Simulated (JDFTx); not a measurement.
# Li3Sb (Fm-3m) in JDFTx: settings compared, part 2 of 2

JDFTx 1.7.0 (patched build). Earlier steps stand in the parts before.

## 3. Relaxation of cell and atoms, PBEsol

Input file Li3Sb.in:

```
lattice \
    0.0000000000     3.2724613356     3.2724613356 \
    3.2724613356     0.0000000000     3.2724613356 \
    3.2724613356     3.2724613356     0.0000000000
latt-scale 1.889726124626 1.889726124626 1.889726124626
coords-type Lattice
ion Sb     0.0000000000     0.0000000000     0.0000000000 1
ion Li     0.2500000000     0.2500000000     0.2500000000 1
ion Li     0.7500000000     0.7500000000     0.7500000000 1
ion Li     0.5000000000     0.5000000000     0.5000000000 1

ion-species pseudo/Sb.upf
ion-species pseudo/Li.upf
elec-cutoff 40 320
elec-ex-corr gga-PBEsol
kpoint-folding 7 7 7
elec-smearing Fermi 0.0018374661
elec-n-bands 18
electronic-SCF nIterations 100 energyDiffThreshold 1e-09
electronic-minimize nIterations 30 energyDiffThreshold 1e-7
forces-output-coords Cartesian
lattice-minimize nIterations 40 energyDiffThreshold 1e-6

dump-name run.$VAR
dump End Ecomponents EigStats BandEigs Kpoints Forces Stress
```

Potentials or basis: PseudoDojo-SR-PBEsol-0.4.1-standard with smoothed tails.

Started as:

```console
$ jdftx -c 2 -i Li3Sb.in -o Li3Sb.out
```

Log:

```text
*************** JDFTx 1.7.0 (patched build) ***************

Input parsed successfully to the following command list (including defaults):
[... the input with its defaults ...]

---------- Setting up symmetries ----------

Found 48 point-group symmetries of the bravais lattice
Found 48 space-group symmetries with basis
Applied RMS atom displacement 0 bohrs to make symmetries exact.

---------- Initializing the Grid ----------
R =
[            0      6.18406      6.18406  ]
[      6.18406            0      6.18406  ]
[      6.18406      6.18406            0  ]
unit cell volume = 472.988
G =
[  -0.508015   0.508015   0.508015  ]
[   0.508015  -0.508015   0.508015  ]
[   0.508015   0.508015  -0.508015  ]
Minimum fftbox size, Smin = [  72  72  72  ]
Chosen fftbox size, S = [  72  72  72  ]

---------- Initializing tighter grid for wavefunction operations ----------
R =
[            0      6.18406      6.18406  ]
[      6.18406            0      6.18406  ]
[      6.18406      6.18406            0  ]
unit cell volume = 472.988
G =
[  -0.508015   0.508015   0.508015  ]
[   0.508015  -0.508015   0.508015  ]
[   0.508015   0.508015  -0.508015  ]
Minimum fftbox size, Smin = [  52  52  52  ]
Chosen fftbox size, S = [  54  54  54  ]

---------- Exchange Correlation functional ----------
Initalized PBEsol GGA exchange.
Initalized PBEsol GGA correlation.

---------- Setting up pseudopotentials ----------
Width of ionic core gaussian charges (only for fluid interactions / plotting) set to 0

Reading pseudopotential file 'pseudo/Sb.upf':
[... 113 lines left out ...]
# Energy components:
   Eewald =      -58.4686910638158608
       EH =       30.2230509927852928
     Eloc =      -92.6855676057656410
      Enl =      -32.6311167063049012
      Exc =      -27.4669953813683669
 Exc_core =       10.4447325502906434
       KE =       68.6871350634529989
-------------------------------------
     Etot =     -101.8974521507258402
       TS =        0.0000003918440040
-------------------------------------
        F =     -101.8974525425698374

LatticeMinimize: Iter:   0  F: -101.897452542569837  |grad|_K:  3.111e-03

#--- Lowdin population analysis ---
# oxidation-state Sb -1.396
# oxidation-state Li +0.555 +0.555 +0.567

-------- Electronic minimization -----------
Will mix electronic density at each iteration.
	FillingsUpdate:  mu: +0.221142874  nElectrons: 24.000000
	FillingsUpdate:  mu: +0.221365250  nElectrons: 24.000000
SCF: Cycle:  0   F: -101.897462055381922   dF: -1.713e-06   |Residual|: 8.384e-05   |deigs|: 1.008e-05
	FillingsUpdate:  mu: +0.221371823  nElectrons: 24.000000
SCF: Cycle:  1   F: -101.897462078102308   dF: -2.272e-08   |Residual|: 3.733e-05   |deigs|: 2.591e-05
	FillingsUpdate:  mu: +0.221376925  nElectrons: 24.000000
SCF: Cycle:  2   F: -101.897462084002981   dF: -5.901e-09   |Residual|: 5.860e-06   |deigs|: 2.050e-05
	FillingsUpdate:  mu: +0.221376524  nElectrons: 24.000000
SCF: Cycle:  3   F: -101.897462084311201   dF: -3.082e-10   |Residual|: 3.036e-06   |deigs|: 5.603e-06
	FillingsUpdate:  mu: +0.221376710  nElectrons: 24.000000
[... 312 lines left out ...]
# Energy components:
   Eewald =      -58.9852301460988642
       EH =       29.9031759184900174
     Eloc =      -91.8633968349613212
      Enl =      -32.6272787324495539
      Exc =      -27.4796835588951787
 Exc_core =       10.4447323109200241
       KE =       68.7100433432817681
-------------------------------------
     Etot =     -101.8976376997131013
       TS =        0.0000003451166806
-------------------------------------
        F =     -101.8976380448297760

LatticeMinimize: Iter:   4  F: -101.897638044829776  |grad|_K:  6.509e-07  alpha:  7.596e-02  linmin:  1.000e+00
LatticeMinimize: Converged (|Delta F|<1.000000e-06 for 2 iters).

#--- Lowdin population analysis ---
# oxidation-state Sb -1.406
# oxidation-state Li +0.559 +0.559 +0.570

Dumping 'run.eigStats' ...
	eMin: -1.483764 at state 0 ( [ +0.000000 +0.000000 +0.000000 ] spin 0 )
	HOMO: +0.215286 at state 0 ( [ +0.000000 +0.000000 +0.000000 ] spin 0 )
	mu  : +0.230172
	LUMO: +0.245220 at state 14 ( [ +0.000000 +0.428571 +0.428571 ] spin 0 )
	eMax: +0.557940 at state 14 ( [ +0.000000 +0.428571 +0.428571 ] spin 0 )
	HOMO-LUMO gap: +0.029934
	Optical gap  : +0.089148 at state 0 ( [ +0.000000 +0.000000 +0.000000 ] spin 0 )
Done!
[note: mu as printed may lie anywhere between the filled and the empty levels]
```

Run time: 3.2 min. Hardware: 2 threads of Arm Neoverse V2, shared host; peak memory 0.17 GiB.

Results:

| Item | Value |
| --- | --- |
| Free energy | -2772.7760 eV |
| Relaxed volume | 17.07 Å³/atom |
| Relaxed cell | a = 4.587 Å, b = 4.587 Å, c = 4.587 Å, α = 60.00°, β = 60.00°, γ = 60.00° |
| Space group after relaxing (to 0.05 Å) | Fm-3m (No. 225) |
| Energy gained by relaxing | 1.3 meV/atom |
| Ionic steps | 5 |
| Pressure after relaxing | 0.0 GPa |
| Band gap on the k mesh | 0.81 eV, indirect (least direct gap 2.43 eV) |
| Loewdin charges | Sb -1.41; Li +0.56, +0.57 e |

Step by step:
| step | energy change (eV) | largest force (eV/Å) | pressure (GPa) | volume (Å³) |
| --- | --- | --- | --- | --- |
| 1 | 0.0000 | 0.0000 | -0.87 | 70.09 |
| 2 | -0.0017 | 0.0000 | -0.72 | 69.75 |
| 3 | -0.0050 | 0.0000 | 0.02 | 68.23 |
| 4 | -0.0050 | 0.0000 | 0.00 | 68.26 |
| 5 | -0.0050 | 0.0000 | 0.00 | 68.26 |

Final structure:
```
CELL_PARAMETERS angstrom
0.00000 3.24380 3.24380
3.24380 0.00000 3.24380
3.24380 3.24380 0.00000
ATOMIC_POSITIONS crystal
Sb 0.00000 0.00000 0.00000
Li 0.25000 0.25000 0.25000
Li 0.75000 0.75000 0.75000
Li 0.50000 0.50000 0.50000
```

Caveat: spin-orbit coupling is left out, which moves the levels of the heavy elements; an odd mesh through Γ misses points on the zone boundary, where band edges often lie.

## 4. Relaxation of cell and atoms, r2SCAN

Input file Li3Sb.in:

```
include Li3Sb.lattice
coords-type Lattice
include Li3Sb.ionpos

ion-species pseudo/Sb.upf
ion-species pseudo/Li.upf
elec-cutoff 40 320
elec-ex-corr mgga-x-r2scan mgga-c-r2scan
kpoint-folding 4 4 4
elec-smearing Fermi 0.0018374661
elec-n-bands 18
electronic-SCF nIterations 100 energyDiffThreshold 1e-09
electronic-minimize nIterations 30 energyDiffThreshold 1e-7
forces-output-coords Cartesian
lattice-minimize nIterations 40 energyDiffThreshold 1e-6

dump-name run.$VAR
dump End Ecomponents EigStats BandEigs Kpoints Forces Stress ElecDensity KEdensity
```

Input file Li3Sb.lattice:

```
lattice \
    0.0000000000     6.1840556777     6.1840556777 \
    6.1840556777     0.0000000000     6.1840556777 \
    6.1840556777     6.1840556777     0.0000000000
```

Input file Li3Sb.ionpos:

```
ion Sb     0.0000000000     0.0000000000     0.0000000000 1
ion Li     0.2500000000     0.2500000000     0.2500000000 1
ion Li     0.7500000000     0.7500000000     0.7500000000 1
ion Li     0.5000000000     0.5000000000     0.5000000000 1
```

Potentials or basis: SG15-PBE-1.2 with smoothed tails.

Started as:

```console
$ jdftx -c 2 -i Li3Sb.in -o Li3Sb.out
```

It took 5.3 min on 2 threads of Arm Neoverse V2, shared host; peak memory 0.24 GiB.

Results (log left out):

- Free energy: -2495.9001 eV
- Relaxed volume: 17.27 Å³/atom
- Relaxed cell: a = 4.606 Å, b = 4.606 Å, c = 4.606 Å, α = 60.00°, β = 60.00°, γ = 60.00°
- Space group after relaxing (to 0.05 Å): Fm-3m (No. 225)
- Energy gained by relaxing: 0.4 meV/atom
- Ionic steps: 5
- Pressure after relaxing: 0.0 GPa
- Band gap on the k mesh: 1.24 eV, indirect (least direct gap 2.91 eV)

The path:
```
step  energy change (eV)  largest force (eV/Å)  pressure (GPa)  volume (Å³)
   1              0.0000                0.0000           -0.48        70.09
   2             -0.0005                0.0000           -0.39        69.90
   3             -0.0015                0.0000           -0.01        69.10
   4             -0.0015                0.0000            0.00        69.09
   5             -0.0015                0.0000            0.00        69.09
```

Final structure:
```
Sb Li
1.0
     0.00000    3.25676    3.25676
     3.25676    0.00000    3.25676
     3.25676    3.25676    0.00000
Sb Li
1 3
Direct
  0.00000 0.00000 0.00000
  0.25000 0.25000 0.25000
  0.75000 0.75000 0.75000
  0.50000 0.50000 0.50000
```

Levels at points of the mesh, in eV from the valence-band top:
| k point | band 10 | band 11 | band 12 | band 13 | band 14 | band 15 |
| --- | --- | --- | --- | --- | --- | --- |
| (0.00, 0.00, 0.00) | 0.00 | 0.00 | 0.00 | 2.91 | 3.66 | 3.66 |
| (0.00, 0.00, 0.50) | -3.89 | -0.65 | -0.65 | 2.87 | 2.87 | 2.98 |
| (0.00, 0.50, 0.50) | -3.41 | -2.17 | -2.17 | 1.24 | 3.72 | 7.92 |

Caveat: the k mesh is coarse; meta-GGA forces are noisy on this grid; the potentials were made for another functional, which shifts forces and pressure; spin-orbit coupling is left out, which moves the levels of the heavy elements. r2SCAN opens gaps a little over a GGA but as a rule still falls short of measured ones.

## 5. Overview

| level | potentials or basis | k mesh | cutoff (eV) | gap on the mesh (eV) | pressure (GPa) | relaxed volume (Å³/atom) |
| --- | --- | --- | --- | --- | --- | --- |
| LDA | PseudoDojo-SR-LDA-0.4.1-standard with smoothed tails | 7 × 7 × 7 | 1143 | 0.87 | 0.0 | 16.24 |
| PBEsol | PseudoDojo-SR-PBEsol-0.4.1-standard with smoothed tails | 7 × 7 × 7 | 1088 | 0.81 | 0.0 | 17.07 |
| r2SCAN | SG15-PBE-1.2 with smoothed tails | 4 × 4 × 4 | 1088 | 1.24 | 0.0 | 17.27 |

Alike in all rows: task relaxation of cell and atoms; no spin polarisation; cell relaxed; smearing fermi-dirac 0.05 eV.

Caveats: spin-orbit coupling is left out, which moves the levels of the heavy elements; an odd mesh through Γ misses points on the zone boundary, where band edges often lie (some runs); the plane waves are those of the starting cell, so after so large a change of volume the result is rough (some runs); meta-GGA forces are noisy on this grid (some runs); the potentials were made for another functional, which shifts forces and pressure (some runs).

Absolute energies hang on the potentials; compare differences alone.
